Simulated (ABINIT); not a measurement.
Runs of ABINIT 10.8.3 (patched build) on Si. The structure is hexagonal, space group P6/mmm (No. 191). Conventional cell: a = 2.621 Å, b = 2.621 Å, c = 2.466 Å, α = 90.00°, β = 90.00°, γ = 120.00°. Si (site symmetry 6/mmm) has 8 Si at 2.47 to 2.62 Å as nearest neighbours. This isn't the form of Si at room conditions, which is diamond.

| task | potentials or basis | cell | k mesh | cutoff (eV) | stop of the response cycle (tolvrs) | q points | q points (reduced) | fine-grid cutoff | cutoff smearing ecutsm (Ha) | gap on the mesh (eV) | pressure (GPa) | relaxed volume (Å³/atom) |
| --- | --- | --- | --- | --- | --- | --- | --- | --- | --- | --- | --- | --- |
| single point | PseudoDojo NC SR LDA v0.4 stringent | cell relaxed | 9 × 9 × 8 | 435 | - | - | - | - | - | none | -0.1 | - |
| phonons at a zone-boundary q | PseudoDojo NC SR LDA v0.4.1 standard | as given | 8 × 8 × 8, shifted | 381 | 1e-09 | ["M", "L"] | [[0.5, 0.0, 0.0], [0.5, 0.0, 0.5]] | - | - | - | -1.5 | - |
| single point | JTH PAW LDA v2.0 | as given | 9 × 9 × 8 | 299 | - | - | - | 598.65 eV | - | none | -1.7 | - |
| optical spectrum | PseudoDojo NC SR LDA v0.4 stringent | cell relaxed at zero pressure by an earlier run | 12 × 12 × 12, shifted | 435 | - | - | - | - | 0.5 | - | (a) | - |
| single point | PseudoDojo NC SR LDA v0.4.1 standard | as given | 9 × 9 × 8 | 381 | - | - | - | - | - | none | -2.0 | - |
| relaxation of cell and atoms | PseudoDojo NC SR LDA v0.4 stringent | relaxed | 9 × 9 × 8 | 435 | - | - | - | - | 0.5 | none | 0.0 | 14.43 |
| relaxation of cell and atoms | PseudoDojo NC SR LDA v0.4.1 standard | relaxed | 9 × 9 × 8 | 435 | - | - | - | - | 0.5 | none | 0.0 | 14.43 |
| single point | PseudoDojo NC SR LDA v0.4.1 standard | cell relaxed | 9 × 9 × 8 | 435 | - | - | - | - | - | none | -0.1 | - |

Alike in all rows: level LDA; no spin polarisation; smearing fermi-dirac 0.05 eV.

Task: Fill in the values left out.

Result: (a) 0.7.

Caveats: the mesh is coarse for a metal's response (some runs); some modes are imaginary (some runs); the intraband (Drude) term is left out (some runs); spectra need much finer meshes, so this one isn't converged (some runs); independent-particle spectra lack excitons (some runs).

A gap of «none» marks a metal or a gap under the smearing width.

Cost: 8 timed runs behind this took 1.5 to 20 s of wall time each (median 3.4 s), on 1 to 4 threads or MPI ranks of Arm Neoverse V1. For example: LDA single point (4 runs), 1.5 to 2.5 s each; LDA cell relaxation (2 runs), 4.2 to 12 s each. Each time covers all that its run computed. The hosts were shared with other jobs.
